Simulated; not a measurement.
Level of theory: DFT PBE, scalar-relativistic, plane waves, PAW. Settings: cutoff 420 eV, Γ-centred meshes spaced at most about 0.3 Å⁻¹, and about 0.25 Å⁻¹ or finer for metals (2π included), Gaussian smearing. No spin polarisation.

Each guess is relaxed in cell and atoms at zero pressure, on a coarse mesh first where it starts far from rest and then on a converged one. The steps can't lower the symmetry of the start, but it can rise. Energies are static (0 K, no zero-point motion).

Two unrelaxed guesses for Ta3Ge:

A.

```
CELL_PARAMETERS angstrom
4.26215 0.00000 0.00000
0.00000 4.26215 0.00000
0.00000 0.00000 4.26215
ATOMIC_POSITIONS crystal
Ta 0.50000 0.00000 0.00000
Ta 0.00000 0.50000 0.00000
Ta 0.00000 0.00000 0.50000
Ge 0.50000 0.50000 0.50000
```

B.

```
CELL_PARAMETERS angstrom
5.38367 0.00000 0.00000
0.00000 5.38367 0.00000
0.00000 0.00000 5.38367
ATOMIC_POSITIONS crystal
Ta 0.80374 0.50000 0.00000
Ta 0.19626 0.50000 0.00000
Ta 0.00000 0.80374 0.50000
Ta 0.00000 0.19626 0.50000
Ta 0.50000 0.00000 0.80374
Ta 0.50000 0.00000 0.19626
Ge 0.50000 0.50000 0.50000
Ge 0.00000 0.00000 0.00000
```

Question: Which guess leads to the lower structure, and by how much?

Answer: B ends lower, by 83 meV/atom. A: Pm-3m at 19.4 Å³/atom → Pm-3m (Cu3Au (L1_2) type) at 17.4 Å³/atom; B: Pm-3 at 19.5 Å³/atom → Pm-3n (A15 type) at 17.3 Å³/atom. Counting Ta atoms around Ge (those within 1.25 times the shortest such distance or 1.15 times the sum of covalent radii), the end of A and the end of B both have Ge 12. End of A. Conventional cell: a = 4.111 Å. Around Ta lie 4 Ge at 2.91 Å and 8 Ta at 2.91 Å; Ge is surrounded by 12 Ta at 2.91 Å. End of B. Conventional cell: a = 5.175 Å. Around Ta lie 2 Ta at 2.59 Å, 4 Ge at 2.89 Å and 8 Ta at 3.17 Å; Ge is surrounded by 12 Ta at 2.89 Å.

Cells without such a test can be saddle points. Shaken at random and relaxed again, the end of B came back. Neither end is the lowest form computed: that has space group P4_2/n (No. 86), is reached from a Materials Project cell and lies 127 meV/atom below the better end. These runs have no spin–orbit coupling, which can matter for Ta. Some structure types and database cells were kept out of the candidates from the start, so a known form may be missing.
